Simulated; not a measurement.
# NiO2: projected density of states with PBEsol

Crystal: NiO2.

```xyz
3
Lattice="1.4021 0.8095 6.9743 -1.4021 0.8095 6.9743 0.0000 -1.6190 6.9743" Properties=species:S:1:pos:R:3 pbc="T T T"
Ni    0.0000    0.0000    0.0000
O     0.0000    0.0000    7.9254
O     0.0000    0.0000   12.9975
```

The cell comes from a database or a generator and needn't be the stable form of this composition.

* Program: an electronic-structure code
* Task: projected density of states
* Functional: PBEsol
* Potentials or basis: all-electron LAPW, relativistic spinors
* Cutoff: 474 eV (chosen from the basis error)
* Basis error allowed: 0.001 eV/atom
* k mesh: 8 × 8 × 8
* Occupations: gaussian, width 0.01 eV
* Spin: non-collinear spin, ferromagnetic start, spin-orbit coupling
* Starting moments: [[1.0, 0.0, 0.0], [0.0, 0.0, 0.0], [0.0, 0.0, 0.0]] μB

- Pressure: -3.8 GPa
- Largest force: 0.500 eV/Å
- Band gap on the k mesh: 1.25 eV, indirect (least direct gap 1.46 eV)
- Band gap along the path: 1.29 eV, indirect (least direct gap 1.49 eV)
- Net moment: 0.00 μB per cell
- Absolute moment: 0.00 μB per cell
- Loewdin charges: Ni +1.36; O -0.61 e

Forces on the atoms (eV/Å):
```
Ni   0.000  0.000  0.000
O    0.000  0.000 -0.500
O    0.000  0.000  0.500
```

Stress tensor (GPa, compression positive):
```
-4.05  0.00  0.00
 0.00 -4.05  0.00
 0.00  0.00 -3.22
```

Levels at the corners of the path, in eV from the valence-band top:
| point | band 32 | band 33 | band 34 | band 35 | band 36 | band 37 |
| --- | --- | --- | --- | --- | --- | --- |
| Γ | -0.89 | -0.09 | -0.09 | 2.37 | 2.37 | 2.41 |
| L | -1.46 | -0.84 | -0.84 | 1.76 | 1.76 | 2.28 |
| B1 | -0.62 | -0.53 | -0.53 | 1.63 | 1.63 | 1.65 |

States per cell in windows of 1 eV (zero at the valence-band top; states under -8 eV left out):
```tsv
from (eV)	total	Ni1 3d j=2.5	Ni1 3d j=1.5	O2 2p j=1.5	O3 2p j=1.5	O2 2p j=0.5	O3 2p j=0.5
-8.0	0.00	0.00	0.00	0.00	0.00	0.00	0.00
-7.0	0.41	0.06	0.04	0.09	0.09	0.04	0.04
-6.0	3.02	0.64	0.49	0.60	0.60	0.29	0.29
-5.0	2.57	0.49	0.35	0.52	0.52	0.27	0.27
-4.0	2.95	0.67	0.49	0.55	0.55	0.29	0.29
-3.0	1.42	0.37	0.25	0.26	0.26	0.13	0.13
-2.0	3.50	1.20	0.91	0.43	0.43	0.22	0.22
-1.0	4.07	1.30	0.74	0.69	0.69	0.31	0.31
0.0	0.05	0.02	0.01	0.01	0.01	0.00	0.00
1.0	2.87	0.84	0.48	0.49	0.49	0.25	0.25
2.0	1.13	0.31	0.17	0.21	0.21	0.11	0.11
3.0	0.00	0.00	0.00	0.00	0.00	0.00	0.00
4.0	0.00	0.00	0.00	0.00	0.00	0.00	0.00
5.0	0.00	0.00	0.00	0.00	0.00	0.00	0.00
6.0	0.00	0.00	0.00	0.00	0.00	0.00	0.00
7.0	0.13	0.00	0.00	0.00	0.00	0.00	0.00
```

Moments on the atoms (μB; x, y, z):
```
Ni  0.00 0.00 0.00
O   0.00 0.00 0.00
O   0.00 0.00 0.00
```

It took 5.3 min on 4 threads of Arm Neoverse V1, with other jobs on the host, peak memory 1.6 GiB.

Caveat: the magnetic state may not be the lowest; the starting moments weren't kept. As with any semilocal functional, this PBEsol gap is likely too small.
